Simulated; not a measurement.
# InGaAs2: ideal shear of a crystal plane

These are results of DFT PBEsol, scalar-relativistic, plane waves, PAW, not measurements. Settings: plane waves to 420 eV, k-mesh 11×11×4 (Γ-centred), Gaussian smearing 0.15 eV. No spin polarisation. Energies are free energies at this smearing, counted from the undisturbed cell; pressure is positive in compression.

The starting cell (relaxed at this level; it needn't be the usual structure):

```
CELL_PARAMETERS angstrom
-4.14412 0.00000 0.00000
0.00000 -4.14412 0.00000
0.00000 0.00000 11.80800
ATOMIC_POSITIONS crystal
In 0.00000 0.00000 0.06745
In 0.00000 0.00000 0.56745
Ga 0.50000 0.50000 0.81745
Ga 0.50000 0.50000 0.31745
As 0.50000 0.00000 0.20230
As 0.50000 0.00000 0.70230
As 0.00000 0.50000 0.93260
As 0.00000 0.50000 0.43260
```

The cut lies on the cell's a–b face, a (0 0 1) plane (indices in the standard cell, whose axes needn't be the Cartesian ones shown) of area 17.17 Å², between layers 1.59 Å apart. Vector c is tilted by f times 0·a + 1·b (length 4.144 Å) with the atoms' Cartesian places fixed: one unrelaxed fault a cell. The traction is dγ/du, the slope of γ against the slip u in Å. Some rows repeat others by symmetry and weren't run.

```
     f  γ (mJ/m²) traction (GPa)
0.0000          0             0.0
0.1000        597            30.2
0.2000       2695            73.9
0.3000       6855           124.8
0.4000      12267           118.9
0.5000      15041             0.0
0.6000      12267          -118.9
0.7000       6855          -124.8
0.8000       2695           -73.9
0.9000        597           -30.2
```

**Question.** Read off the first barrier and the stress needed to climb it, and compare with Frenkel's sinusoid.

**Answer.** The first sampled maximum lies at f = 0.500, a slip of 2.07 Å, with γ ≈ 15041 mJ/m², which stands in for the unstable fault energy γ_us, and the steepest sampled slope before it is 124.8 GPa. A sinusoid γ = γ_us sin²(πu/λ) with its maximum there has λ = 4.14 Å and a largest slope πγ_us/λ = 114.0 GPa (1 mJ/m² per Å = 0.01 GPa).

**Question.** Is there a metastable fault on this line?

**Answer.** Apart from points where γ returns to about zero, no local minimum shows among the samples, so at this sampling the line offers no fault for a dislocation to split on; a fault can still lie off the line.

The cut is rigid; relaxing the faces lowers these energies and usually the stresses.

In a metal these slopes depend on the k mesh and the smearing.

Cost: 6 runs of about 22 core-minutes in all, on Arm Neoverse V2 (shared hosts).